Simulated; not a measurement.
## Stress against strain in Zr$_{2}$Cu

```xyz
3
Lattice="-1.6102 1.6102 5.5916 1.6102 -1.6102 5.5916 1.6102 1.6102 -5.5916" Properties=species:S:1:pos:R:3 pbc="T T T"
Zr    0.0000    0.0000    3.8023
Zr    0.0000    0.0000    7.3809
Cu    0.0000    0.0000    0.0000
```

Atom numbers follow the list: Zr1, Zr2, Cu3.

The cell comes from COD entry 1524981, which wasn't checked; take it as a given geometry.

Spin polarisation is left out, and whether a magnetic state lies lower isn't shown here.

Level of theory: DFT, LDA, all-electron LAPW, scalar-relativistic.

Numerical set-up: a Γ-centred 14×14×14 k mesh, Fermi–Dirac smearing of 0.05 eV, basis error target 1 meV/atom, no spin polarisation.

The strain is applied along the Cartesian axes of the cell as listed (γ is the engineering shear, twice εxy = εyz = εzx). Fractional coordinates are held (clamped ions).

σ is the change of stress from the unstrained cell, whose pressure is -6.02 GPa (positive in compression); in σ tension is positive, so slopes are stress–strain coefficients at that pressure. In a metal the k mesh adds noise.

Only quantities that a quadratic follows smoothly over the whole series are listed; rougher ones are left out.

```
      γ  σxy (GPa)  σyz (GPa)
-0.0200      -0.56      -1.36
-0.0100      -0.27      -0.67
 0.0000       0.00       0.00
 0.0200       0.48       1.27
```

Question: Fit the series and read off the stiffness at zero strain.

Answer: Least-squares fits y = p0 + p1 x + p2 x² to the rows give σxy (GPa): p1 = 26, p2 = -100; σyz (GPa): p1 = 65.8, p2 = -110.

Question: One run, at γ = 0.0100, is withheld. Predict its row.

Answer: The fits give 0.25, 0.65; the run gave 0.25, 0.64.

Run times: 5 timed runs behind this (inputs of 3 atoms) took 3.6 to 8.8 min of wall time each (median 8.5 min), on one thread of Arm Neoverse V1. Launch command: `dft run input.yaml --threads 1 --pin off --max-ram 4096MiB --backend cpu --events-out ev --progress --plain --runs-dir out`. The hosts were shared, so the times are rough. The program was a development build.
